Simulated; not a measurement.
Wanted: the native input for a run.

```
Task                : single point
Functional          : PBE
Potentials or basis : built-in PAW
Cutoff              : 420 eV (not typed: the program's choice for these potentials)
k mesh              : 7 × 7 × 5
Occupations         : gaussian, width 0.024 eV
Spin                : no spin polarisation
```

Crystal: SnAu (Yuanjiangite).

```
Au Sn
1.0
     4.31400    0.00000    0.00000
    -2.15700    3.73603    0.00000
     0.00000    0.00000    5.51200
Au Sn
2 2
Direct
  0.00000 0.00000 0.50000
  0.00000 0.00000 0.00000
  0.66667 0.33333 0.75000
  0.33333 0.66667 0.25000
```

These files were run (other wordings do the same):

input.yaml

```yaml
crystal:
  lattice:
    - [4.314, 0.0, 0.0]
    - [-2.157, 3.7360335919, 0.0]
    - [0.0, 0.0, 5.512]
  atoms:
    - { symbol: Au, position: [0.0, 0.0, 0.5] }
    - { symbol: Au, position: [0.0, 0.0, 0.0] }
    - { symbol: Sn, position: [0.6666666667, 0.3333333333, 0.75] }
    - { symbol: Sn, position: [0.3333333333, 0.6666666667, 0.25] }
hamiltonian:
  xc: pbe
  pseudopotentials: { kind: paw }
kpoints:
  mp_grid: { grid: [7, 7, 5] }
scf:
  occupations: { method: gaussian, width: 0.024 }
output:
  forces: true
  stress: true
  eigenvalues: true
```

Potentials or basis: built-in PAW.

Launch:

```bash
$ dft run input.yaml --threads 2 --pin off --max-ram 5632MiB --backend cpu --events-out ev --progress --plain --runs-dir out
```

It gave:

The pressure is 6.5 GPa. The band gap on the k mesh is none (metal or under the smearing width).

Wall time 2.2 s on 2 threads of Intel(R) Xeon(R) Platinum 8259CL CPU @ 2.50GHz (Skylake/Cascade Lake) (shared host), peak memory 0.43 GiB.
